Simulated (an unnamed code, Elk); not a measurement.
Files that Elk wrote for LuSb, in atomic units. Method: Elk 11.2.3 with local patches, DFT, PBE, all-electron APW+lo, Dirac cores, scalar-relativistic bands.

```
CELL_PARAMETERS angstrom
0.00000 3.03933 3.03933
3.03933 0.00000 3.03933
3.03933 3.03933 0.00000
ATOMIC_POSITIONS crystal
Lu 0.00000 0.00000 0.00000
Sb 0.50000 0.50000 0.50000
```

The cell is the one relaxed in the Materials Project (mp-516), not relaxed further here; entries there can be hypothetical.

Settings: a Γ-centred 9×9×9 k mesh, Fermi–Dirac smearing of 0.0816 eV, R·Kmax = 8 on the mean sphere radius, lmax = 10, no spin polarisation; the unnamed code's LAPW agrees with Elk's plain run of this crystal in finding no gap (where the two part, Elk's levels and gaps are left out).

EVALCORE.OUT

```
Species :    1 (Lu), atom :    1
 n =  1, l =  0, k =  1 :   -2320.878804    
 n =  2, l =  0, k =  1 :   -394.4888924    
 n =  2, l =  1, k =  1 :   -376.4661204    
 n =  2, l =  1, k =  2 :   -335.3933026    
 n =  3, l =  0, k =  1 :   -89.08599494    
 n =  3, l =  1, k =  1 :   -81.12307833    
 n =  3, l =  1, k =  2 :   -72.36187094    
 n =  3, l =  2, k =  2 :   -58.86489615    
 n =  3, l =  2, k =  3 :   -56.95232960    
 n =  4, l =  0, k =  1 :   -17.40995370    
 n =  4, l =  1, k =  1 :   -14.16872970    
 n =  4, l =  1, k =  2 :   -12.17537171    
 n =  4, l =  2, k =  2 :   -6.851511429    
 n =  4, l =  2, k =  3 :   -6.487585472    
Species :    2 (Sb), atom :    1
 n =  1, l =  0, k =  1 :   -1112.508765    
 n =  2, l =  0, k =  1 :   -168.8571359    
 n =  2, l =  1, k =  1 :   -157.9378519    
 n =  2, l =  1, k =  2 :   -148.6836821    
 n =  3, l =  0, k =  1 :   -32.74352126    
 n =  3, l =  1, k =  1 :   -28.28162746    
 n =  3, l =  1, k =  2 :   -26.57397916    
 n =  3, l =  2, k =  2 :   -18.69857323    
 n =  3, l =  2, k =  3 :   -18.34369546    
 n =  4, l =  0, k =  1 :   -5.014206025    
 n =  4, l =  1, k =  1 :   -3.505808083    
 n =  4, l =  1, k =  2 :   -3.190318835
```

LINENGY.OUT

```
Species : 1 (Lu), atom : 1
 APW functions :
  l = 0, energy derivative = 0 :   0.1500000000    
  l = 1, energy derivative = 0 :   0.1500000000    
  l = 2, energy derivative = 0 :   0.1500000000    
  l = 3, energy derivative = 0 :   0.1500000000    
  l = 4, energy derivative = 0 :   0.1500000000    
  l = 5, energy derivative = 0 :   0.1500000000    
  l = 6, energy derivative = 0 :   0.1500000000    
  l = 7, energy derivative = 0 :   0.1500000000    
  l = 8, energy derivative = 0 :   0.1500000000    
  l = 9, energy derivative = 0 :   0.1500000000    
  l = 10, energy derivative = 0 :   0.1500000000    
 local-orbital functions :
  l.o. = 1, l = 0, energy derivative = 0 :   0.1500000000    
  l.o. = 1, l = 0, energy derivative = 1 :   0.1500000000    
  l.o. = 2, l = 1, energy derivative = 0 :   0.1500000000    
  l.o. = 2, l = 1, energy derivative = 1 :   0.1500000000    
  l.o. = 3, l = 2, energy derivative = 0 :   0.1500000000    
  l.o. = 3, l = 2, energy derivative = 1 :   0.1500000000    
  l.o. = 4, l = 3, energy derivative = 0 :   0.1500000000    
  l.o. = 4, l = 3, energy derivative = 1 :   0.1500000000    
  l.o. = 5, l = 3, energy derivative = 0 :   0.1500000000    
  l.o. = 5, l = 3, energy derivative = 0 :   0.5530665585E-01
  l.o. = 6, l = 0, energy derivative = 0 :   0.1500000000    
  l.o. = 6, l = 0, energy derivative = 0 :   -1.829143732    
  l.o. = 7, l = 1, energy derivative = 0 :   0.1500000000    
  l.o. = 7, l = 1, energy derivative = 0 :  -0.7459796839    
  l.o. = 8, l = 3, energy derivative = 0 :   0.1500000000    
  l.o. = 8, l = 3, energy derivative = 1 :   0.1500000000    
  l.o. = 8, l = 3, energy derivative = 2 :   0.1500000000    
Species : 2 (Sb), atom : 1
 APW functions :
  l = 0, energy derivative = 0 :   0.1500000000    
  l = 1, energy derivative = 0 :   0.1500000000    
  l = 2, energy derivative = 0 :   0.1500000000    
  l = 3, energy derivative = 0 :   0.1500000000    
  l = 4, energy derivative = 0 :   0.1500000000    
  l = 5, energy derivative = 0 :   0.1500000000    
  l = 6, energy derivative = 0 :   0.1500000000    
  l = 7, energy derivative = 0 :   0.1500000000    
  l = 8, energy derivative = 0 :   0.1500000000    
  l = 9, energy derivative = 0 :   0.1500000000    
  l = 10, energy derivative = 0 :   0.1500000000    
 local-orbital functions :
  l.o. = 1, l = 0, energy derivative = 0 :   0.1500000000    
  l.o. = 1, l = 0, energy derivative = 1 :   0.1500000000    
  l.o. = 2, l = 1, energy derivative = 0 :   0.1500000000    
  l.o. = 2, l = 1, energy derivative = 1 :   0.1500000000    
  l.o. = 3, l = 2, energy derivative = 0 :   0.1500000000    
  l.o. = 3, l = 2, energy derivative = 1 :   0.1500000000    
  l.o. = 4, l = 2, energy derivative = 0 :   0.1500000000    
  l.o. = 4, l = 2, energy derivative = 0 :  -0.7800180437    
  l.o. = 5, l = 0, energy derivative = 0 :   0.1500000000    
  l.o. = 5, l = 0, energy derivative = 0 :   0.2014719923
```

(1) The reference level, the Fermi level, lies at 0.25179 Ha. How far below it, in eV, is the 3s level of the first atom?

Results:

(1) 2431.0 eV.

Wall time with 2 atoms in the input: unnamed code, 32 s, on one thread (processor not recorded). The unnamed code was a development build.
